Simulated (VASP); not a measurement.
**Al3Ga under changes of volume**

One of the cells (16.354 Å³/atom); the others are scaled copies at fixed shape and fractional positions:

```
Ga Al
1.0
     4.02930    0.00000    0.00000
     0.00000    4.02930    0.00000
     0.00000    0.00000    4.02930
Ga Al
1 3
Direct
  0.00000 0.00000 0.00000
  0.50000 0.00000 0.50000
  0.00000 0.50000 0.50000
  0.50000 0.50000 0.00000
```

The cell comes from a database or a generator and needn't be the stable form of this composition.

```yaml
Program: VASP 6.6.1
Functional: PBE
Potentials_or_basis: VASP PAW PBE potentials, release 64 (Ga_d, Al)
Cutoff: 520 eV
k_mesh: 7 × 7 × 7
Occupations: fermi-dirac, width 0.05 eV
Spin: no spin polarisation
```

```csv
volume (Å³/atom),energy over the lowest point (meV/atom),pressure (GPa)
15.072,?,?
15.392,34.49,8.0
15.713,20.68,5.9
16.354,4.25,2.5
16.675,0.77,1.0
16.996,0.00,-0.3
```

What does the run at 15.072 Å³/atom give?

Energy over the lowest point 52.71 meV/atom; pressure 10.3 GPa.

Worked out: A Birch-Murnaghan fit of order 3 (a polynomial in V^(-2/3)) to the other rows has its minimum at 16.93 Å³/atom with B0 = V·E''(V) = 65 GPa and B' = 5.3. It gives 52.60 meV/atom at 15.072 Å³/atom, against the run's 52.71, and -dE/dV = 10.2 GPa, against 10.3.

Energies are extrapolated to zero smearing.

Cost: 6 timed runs behind this (PBE equation of state; inputs of 4 atoms) took 16 to 27 s of wall time each (median 22 s), on one MPI rank of AMD EPYC 7R43 (Zen 3). Launch command: `mpirun -np 1 vasp_std > vasp.out`. The hosts were shared with other jobs, which can slow a run.
